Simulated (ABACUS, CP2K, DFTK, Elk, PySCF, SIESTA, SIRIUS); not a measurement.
Si: bulk modulus by level of theory

```cif
data_structure
_symmetry_space_group_name_H-M 'P 1'
_symmetry_Int_Tables_number 1
_cell_length_a 3.8493
_cell_length_b 3.8493
_cell_length_c 3.8493
_cell_angle_alpha 60.000
_cell_angle_beta 60.000
_cell_angle_gamma 60.000
_cell_volume 40.33
loop_
_atom_site_label
_atom_site_type_symbol
_atom_site_fract_x
_atom_site_fract_y
_atom_site_fract_z
_atom_site_occupancy
Si1 Si 0.50000 0.50000 0.50000 1
Si2 Si 0.75000 0.75000 0.75000 1
```

| rung | level | program and potentials | cutoff (eV) | k mesh | smearing | core time | chip | bulk modulus (GPa) | notes |
| --- | --- | --- | --- | --- | --- | --- | --- | --- | --- |
| GGA | PBEsol | ABACUS, PseudoDojo NC SR 0.4.1 PBEsol standard, plane waves | 490 | 8 × 8 × 8 | fermi-dirac 0.05 | - | AMD EPYC 9R45 Zen 5 | 93.4 | - |
| GGA | PBE | ABACUS, PseudoDojo NC SR 0.4.1 PBE standard, plane waves | 490 | 8 × 8 × 8 | fermi-dirac 0.05 | - | Intel Xeon Platinum 8259CL Skylake/Cascade Lake | 88.4 | - |
| GGA | PBEsol | SIESTA, files PseudoDojo sr-pbesol-0.4.1-standard, DZP (energy shift 0.003 Ry) | - | 8 × 8 × 8 | fermi-dirac 0.05 | - | Intel Xeon 6975P-C Granite Rapids | 91.2 | atomic basis |
| GGA | PBEsol | DFTK, PseudoDojo SR PBEsol 0.4.1 standard (PBEsol) | 653 | 8 × 8 × 8 | fermi-dirac 0.05 | - | Intel Xeon 6975P-C Granite Rapids | 93.4 | - |
| GGA | PBEsol | SIRIUS, all-electron FP-LAPW, apw+lo standard | - | 8 × 8 × 8 | fermi-dirac 0.05 | - | Arm Neoverse V1 | 93.6 | - |
| meta-GGA | r2SCAN | CP2K, POTENTIAL_UZH Si GTH-SCAN-q4; TZVP-MOLOPT-SCAN-GTH basis | - | 8 × 8 × 8 | fermi-dirac 0.1 | - | Arm Neoverse V2 | 95.2 | atomic basis |
| LDA | LDA | Elk, all-electron APW+lo, large basis | - | 8 × 8 × 8 | fermi-dirac 0.05 | - | Arm Neoverse V2 | 96.4 | - |
| GGA | PBEsol | PySCF, DZVP-MOLOPT-SR/GTH-PBE (potentials made for PBE) | - | 6 × 6 × 6 | fermi-dirac 0.05 | 31 min | AMD EPYC Zen 3 | 92.4 | atomic basis; potentials made for PBE |

Times are single runs on shared hosts, so they are rough; meshes, cutoffs and the tasks' sizes weigh on the time. Task: equation of state. All rows: no spin polarisation. Smearing widths are in eV. The cell comes from a database and isn't always the measured one. Meshes differ between rows, which moves values too. Meshes are those of the run's cell of 2 atoms unless a note names another. Runs on faulty files, with rough fits or with known faults for this quantity aren't shown. No row holds spin-orbit coupling.

By rung: LDA 96.4; GGA 88.4 to 93.6; GGA in atomic bases 91.2 to 92.4; meta-GGA in atomic bases 95.2 (GPa).
